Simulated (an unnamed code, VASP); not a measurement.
Two plane-wave programs on TaS

```
Ta S
1.0
     3.28089    0.00000    0.00000
    -1.64044    2.84133    0.00000
     0.00000    0.00000    3.33271
Ta S
1 1
Direct
  0.66667 0.33333 0.00000
  0.00000 0.00000 0.50000
```

The cell comes from a database or a generator and needn't be the stable form of this composition.

Alike in both runs: task single point; functional PBEsol; k mesh 18 × 18 × 14; occupations gaussian, width 0.15 eV; no spin polarisation.

```csv
,VASP,unnamed code
version,VASP 6.6.1,unnamed code
potentials or method,"VASP PAW PBE potentials, release 64 (Ta_pv, S)","scalar-relativistic, plane waves, PAW"
plane-wave cutoff (eV),520,420
valence electrons in the cell,17,19
```

The unnamed code gave:

* gap on the k mesh at the Fermi level (eV): none
* pressure (GPa): -6.9
* largest component of the traceless stress (GPa): 0.36

Problem. What did VASP give for the same quantities?

Solution. gap on the k mesh at the Fermi level (eV): none; pressure (GPa): -6.5; largest component of the traceless stress (GPa): 0.17.

A gap of «none» marks a metal or a gap that the smearing closes. With one functional, cell and mesh, what is left measures potentials, basis and numerics. The two sets of potentials don't hold the same shells in valence.

Caveats: the PAW data sets were made with another functional, which shifts forces and pressure a little (VASP). Spin-orbit coupling is left out, which matters for the levels of Ta.

How long it took:

- unnamed code: 22 s of wall time on 1 thread (processor not recorded), started by `dft run input.yaml --threads 1 --pin off --max-ram 1228MiB --backend cpu --events-out ev --progress --plain --runs-dir out`.

Each run was timed once on a host shared with other jobs, which can slow it. A time includes anything else that the run computed. The unnamed code was a development build.
